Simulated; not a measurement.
**Density of states of Ba2HN**

Space group R-3m:H (No. 166). a = 4.026 Å, b = 4.026 Å, c = 20.493 Å, α = 90.00°, β = 90.00°, γ = 120.00°
```json
{"atom": "Ba", "site": "6c", "symmetry": "3m", "x": "0.3333", "y": "0.6667", "z": "0.9067"}
{"atom": "H", "site": "3a", "symmetry": "-3m", "x": "0.0000", "y": "0.0000", "z": "0.0000"}
{"atom": "N", "site": "3b", "symmetry": "-3m", "x": "0.6667", "y": "0.3333", "z": "0.8333"}
```

The runs use the primitive cell with vectors (2.013, 1.162, 6.831), (-2.013, 1.162, 6.831), (0.000, -2.324, 6.831) Å, to which the k mesh refers.

The cell is a measured one (Crystallography Open Database entry 4030485); the temperature and pressure of the measurement aren't taken into account, and nothing was relaxed.

No spin–orbit coupling, which matters for the heavy atoms here.

All numbers below come from an electronic-structure code, DFT, PBE, all-electron LAPW, scalar-relativistic.

Numerical set-up: a Γ-centred 9×9×9 k mesh, Fermi–Dirac smearing of 0.01 eV, basis error target 1 meV/atom, no spin polarisation.

Task: Which of the resolved shells contributes most in the top eV of the valence band?

Result: N 2p, with 77 % of all states there; Ba 6s follows with 6 %.

Task: Tabulate the density of states.

Result: States per eV and cell, averaged over 0.6 eV, from -12.4 to 3.6 eV, with energies (bin centres) from the valence-band top; empty bins are left out. The partial columns, the largest 3 alone, are projections on Löwdin-orthogonalised atomic shells (those that the program's projection atoms carry: the occupied ones and, for some elements, an empty d or f shell; other empty shells have no column), summed over atoms of an element. Weights on diffuse s and p shells depend on that basis and aren't pure angular character.
```
E (eV)  total  Ba 5p  N 2p  Ba 6s
 -12.2   7.00   6.72  0.14   0.07
 -11.6   7.70   7.62  0.04   0.02
  -9.8   3.33   1.01  0.00   0.09
  -3.2   0.11   0.00  0.00   0.03
  -2.6   3.22   0.10  0.14   0.46
  -1.4   0.11   0.00  0.07   0.03
  -0.8   3.77   0.08  2.64   0.52
  -0.2   6.11   0.18  4.92   0.16
   1.0   0.08   0.00  0.00   0.00
   1.6   1.93   0.01  0.03   0.20
   2.2   2.76   0.02  0.18   0.55
   2.8   2.24   0.01  0.14   0.31
   3.4   2.65   0.01  0.15   0.38
```

Cost: the run behind this (4 atoms in its input) took 22 s of wall time on one thread (processor not recorded). The program was a development build.
